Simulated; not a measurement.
**What moves the pressure of KI?**

```xyz
2
Lattice="0.0000 3.5246 3.5246 3.5246 0.0000 3.5246 3.5246 3.5246 0.0000" Properties=species:S:1:pos:R:3 pbc="T T T"
K     0.0000    0.0000    0.0000
I     3.5246    3.5246    3.5246
```

Atoms are numbered in the order listed.

The conventional cell has a = 7.049 Å, b = 7.049 Å, c = 7.049 Å, α = 90.00°, β = 90.00°, γ = 90.00°. Around K (atom 1) lie 6 I at 3.52 Å. I (atom 2) is surrounded by 6 K at 3.52 Å.

The cell is COD entry 9009735, as deposited and not checked against the literature; nothing was relaxed.

Theory: DFT, PBE, all-electron LAPW, scalar-relativistic.

The runs use a Γ-centred 8×8×8 k mesh, Fermi–Dirac smearing of 0.01 eV, basis error target 1 meV/atom, no spin polarisation.

Spin–orbit coupling is off unless a change turns it on.

In this reference run the pressure is 0.7 GPa (positive in compression). Each change below is made alone, on the same k mesh, with fractional coordinates held unless an atom is moved; x, y and z are the Cartesian axes.

(1) Order the changes by the shift of the pressure, most negative first.
A. spin-orbit coupling on
B. functional pbesol
C. functional lda
D. volume scaled by 0.97
E. functional r2scan

## Answers

(1) C (-1.9 GPa), B (-0.9 GPa), E (-0.4 GPa), A (0.0 GPa), D (+0.4 GPa).

Timing: 6 timed runs behind this (inputs of 2 atoms) took 3 to 46 s of wall time each (median 6.3 s), on one thread of Arm Neoverse V2 (where recorded). Launch command of the longest: `dft run input.yaml --threads 1 --pin off --max-ram 2048MiB --backend cpu --events-out ev --progress --plain --runs-dir out`. Some hosts were shared, and the program was a development build.
